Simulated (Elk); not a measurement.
# A series in volume per atom on YN

Results calculated with Elk 11.2.3 patched, not measured. All-electron APW+lo DFT of a crystal at fixed atoms; charges and moments inside the muffin-tin spheres and between them, moments signed along the start.

Cell of the first row (space group P6_3/mmc, No. 194):
```
CELL_PARAMETERS angstrom
3.95740 0.00000 0.00000
-1.97870 3.42720 0.00000
0.00000 0.00000 4.82920
ATOMIC_POSITIONS crystal
Y 0.33333 0.66667 0.75000
Y 0.66667 0.33333 0.25000
N 0.33333 0.66667 0.25000
N 0.66667 0.33333 0.75000
```

Settings of every row: method all-electron APW+lo; functional PBE; relativity scalar; k mesh 7x7x5; filling fermi-dirac; smearing width 0.0272 eV; radius times cutoff 8; density cutoff 16 1/bohr; wave l max 10; potential l max 7; inner l max 3; radial mesh scale 2; empty states per atom 8; radial step 4; loop limit 120; point nuclei yes; added local orbitals none.

Atom:
```
element  start moment (sign of the seed field)  sphere radius (Å)
      Y                                      0             1.2647
      Y                                      0             1.2647
      N                                      0             0.8731
      N                                      0             0.8731
```

Limits: the cell comes from a prototype or a list of computed structures and needn't be the stable phase.

```
row  volume per atom (Å³)  interstitial charge (electrons)
  1                16.374                           6.6933
  2                16.723                           6.7725
  3                17.071                           6.8473
  4                17.245                           6.8831
  5                 17.42                           6.9181
  6                17.594                                ?
  7                17.768                           6.9851
  8                18.116                           7.0485
  9                18.465                           7.1087
```

Question: what interstitial charge should row 6 give?

Worked fit of interstitial charge. Take t = volume per atom − 17, in Å³. The shown rows have t = -0.626, -0.277, 0.071, 0.245, 0.42, 0.768, 1.116, 1.465. Least squares give interstitial charge = 6.8321 + 0.211562 × t − 0.015644 × t² electrons; a straight line predicts inner rows, each left out in turn, worse (root mean square 0.0055 against 0.00027 electrons). The rows lie off it by -0.0002, 0.0002, 0.0003, 0.0001, -0.0001, -0.0003, -0.0002, 0.0002, a smooth pattern that one more power would take up: the form is only approximate. The withheld row has t = 0.594, so the fit gives 6.8321 + 0.211562 × (0.594) − 0.015644 × (0.594)² = 6.9522 electrons.

The calculation gave 6.9520 electrons. The fit lies 0.0002 electrons (0.048 % of the column's range) above it; its largest miss of a shown row is 0.0003 electrons.

Run times: 9 timed runs behind this (inputs of 4 atoms) took 91 s to 4 min of wall time each (median 2.3 min), on one thread of Arm Neoverse N1 or Arm Neoverse V1. Launch command: `OMP_NUM_THREADS=1 elk`. The hosts were shared, so the times are rough.
